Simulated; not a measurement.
Field gradients at the nuclei in BiBr3

The cell is a structure deposited in the COD whose atoms were relaxed with PBE, the cell held.

```cif
data_BiBr3
_symmetry_space_group_name_H-M 'C2/m'
_symmetry_Int_Tables_number 12
_cell_length_a 7.2490
_cell_length_b 12.5280
_cell_length_c 6.8490
_cell_angle_alpha 90.000
_cell_angle_beta 110.680
_cell_angle_gamma 90.000
loop_
_atom_site_label
_atom_site_type_symbol
_atom_site_symmetry_multiplicity
_atom_site_Wyckoff_symbol
_atom_site_fract_x
_atom_site_fract_y
_atom_site_fract_z
Bi Bi 4 g 0.5000 0.6663 0.0000
Br3 Br 4 i 0.2377 0.0000 0.2640
Br5 Br 8 j 0.7558 0.1714 0.2547
```

One atom of each set is listed; the run and its k-mesh use a cell of 8 atoms with edges of 7.24, 7.24, 6.85 Å.

All values are calculated (DFT, PBE, plane waves and PAW, scalar-relativistic, 420 eV cutoff, Γ-centred 6×6×5 k-points, Fermi–Dirac smearing 0.01 eV), not measured.

V_zz is the principal component of the electric field gradient with the largest magnitude, η = (V_xx − V_yy)/V_zz and C_Q = eQV_zz/h.

²⁰⁹Bi: I = 9/2, Q = -516.0 mb; Br-79: I = 3/2, Q = 308.7 mb. Quadrupole moments are those of Pyykkö's year-2017 table.

Problem. Give the quadrupolar parameters of the distinct sites.

Solution. 

```
site  atoms                first shell  V_zz (10²¹ V/m²)     η  C_Q (MHz)
  Bi      2             6 Br at 2.89 Å              1.34  0.41      -16.7
 Br3      2  2 Bi at 2.89 Å, angle 92°             -25.4  0.03       -189
 Br5      4  2 Bi at 2.89 Å, angle 93°             -25.6  0.07       -191
```

At Br3 and Br5 V_zz stands upright on the plane of its two bonds (within 2°) in each case.

Spin–orbit coupling is left out, which by the program's warning shifts gradients at and beside heavy atoms such as Bi by some per cent, and by up to a factor of two.

The relaxation (5 steps) took 3.5 min of wall time (3.5 min of CPU time) and 0.87 GiB at its peak, on 1 thread of Arm Neoverse V2 (aarch64; 28 cores open to the job, memory cap 3.0 GiB, no GPU), a shared host with a load of 0.6 a core.
